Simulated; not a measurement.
YbAl3:

```xyz
4
Lattice="4.2921 0.0000 0.0000 0.0000 4.2921 0.0000 0.0000 0.0000 4.2921" Properties=species:S:1:pos:R:3 pbc="T T T"
Yb    0.0000    0.0000    0.0000
Al    2.1460    0.0000    2.1460
Al    2.1460    2.1460    0.0000
Al    0.0000    2.1460    2.1460
```

The cell comes from a database or a generator and needn't be the stable form of this composition.

| Item | Value |
| --- | --- |
| Program | unnamed code |
| Task | relaxation of cell and atoms |
| Functional | PBEsol |
| Potentials or basis | built-in PAW |
| Cutoff | 420 eV (not typed: the program's choice for these potentials) |
| k mesh | 6 × 6 × 6 |
| Occupations | fermi-dirac, width 0.05 eV |
| Spin | collinear spin, ferromagnetic start |
| Starting moments | [1.0, 0.0, 0.0, 0.0] μB |

At the start: volume 19.77 Å³/atom.

Task: Where does the relaxation end?

Result: It ends after 5 steps and the volume is 18.29 Å³/atom (-7.5 %); space group Pm-3m (No. 221, to 0.05 Å); moment 0.00 μB per cell.

Step by step:
```
step  energy change (eV)  largest force (eV/Å)  volume (Å³)
   1              0.0000                0.0000        79.07
   2             -0.0732                0.0000        70.30
   3             -0.0999                0.0000        73.52
   4             -0.1004                0.0000        73.16
   5             -0.0994                0.0000        73.16
```

Final structure:
```
CELL_PARAMETERS angstrom
4.18247 0.00000 0.00000
0.00000 4.18247 0.00000
0.00000 0.00000 4.18247
ATOMIC_POSITIONS crystal
Yb 0.00000 0.00000 0.00000
Al 0.50000 0.00000 0.50000
Al 0.50000 0.50000 0.00000
Al 0.00000 0.50000 0.50000
```

Caveat: the plane-wave basis is chosen anew once the cell has moved, so the energies of steps on either side of that aren't comparable; without U or exact exchange the f levels are misplaced, which can close gaps and shift moments and volumes; the PAW data sets come from PBE, with cores solved anew for the run's functional, which leaves a small shift of forces and pressure; the starting moments weren't kept.

The PBEsol cell relaxation behind this (4 atoms in its input) took 4.2 s of wall time on 2 threads of AMD EPYC 9R45 (Zen 5), with a peak memory of 0.45 GiB. The command was `dft run input.yaml --threads 2 --pin off --max-ram 5632MiB --backend cpu --events-out ev --progress --plain --runs-dir out`. The host was shared, and the program was a development build.
